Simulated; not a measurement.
## What a change of settings does to a run on NaScSe2

The cell is COD entry 7062019, as deposited and not checked against the literature; nothing was relaxed.

First run: DFT, PBE, all-electron PAW with datasets made for the crystal, scalar-relativistic.

Command: `dft run input.yaml --threads 1 --pin off --max-ram 4096MiB --backend cpu --events-out ev --progress --plain --runs-dir out` The run took 42 s on 1 thread of Arm Neoverse V2, on a shared host, peak memory 0.8 GiB.

```yaml
crystal:
  lattice:
    - [1.9595499654, 1.1313467, 6.90267]
    - [-1.9595499654, 1.1313467, 6.90267]
    - [0.0, -2.2626934, 6.90267]
  atoms:
    - { symbol: Na, position: [0.0, 0.0, 0.0] }
    - { symbol: Sc, position: [0.5, 0.5, 0.5] }
    - { symbol: Se, position: [0.23958, 0.23958, 0.23958] }
    - { symbol: Se, position: [0.76042, 0.76042, 0.76042] }
kpoints:
  mp_grid: { grid: [7, 7, 7] }
  band_path:
    path:
      - [0.0, 0.0, 0.0]
      - [0.5, 0.5, 0.5]
      - [0.8154245556, 0.1845754444, 0.5]
      - [0.5, -0.1845754444, 0.1845754444]
      - [0.5, 0.0, 0.0]
      - [0.0, 0.0, 0.0]
      - [0.3422877222, -0.3422877222, 0.0]
      - [0.6577122778, 0.0, 0.3422877222]
      - [0.5, 0.0, 0.5]
    npoints: 8
scf:
  occupations: { method: fermi_dirac, width: 0.02 }
hamiltonian:
  xc: pbe
  pseudopotentials: { kind: all_electron, datasets: crystal }
output:
  forces: true
  stress: true
  eigenvalues: true
  efg: { contact_densities: true }
```

Result: converged; pressure 1.02 GPa; largest force 0.061 eV/Å; gap on the k mesh 1.30 eV (the mesh can miss the band edges); 10 SCF iterations.

The input is then changed:

```diff
@@ -10,5 +10,5 @@
     - { symbol: Se, position: [0.76042, 0.76042, 0.76042] }
 kpoints:
-  mp_grid: { grid: [7, 7, 7] }
+  mp_grid: { grid: [5, 5, 5] }
   band_path:
     path:
```

(1) Predict the outcome of the changed run.

## Answers

(1) It converged; energy at zero smearing +3.2 meV/atom from the first run; pressure 1.08 GPa; largest force 0.058 eV/Å; gap on the k mesh 1.31 eV (the mesh can miss the band edges); 10 SCF iterations.
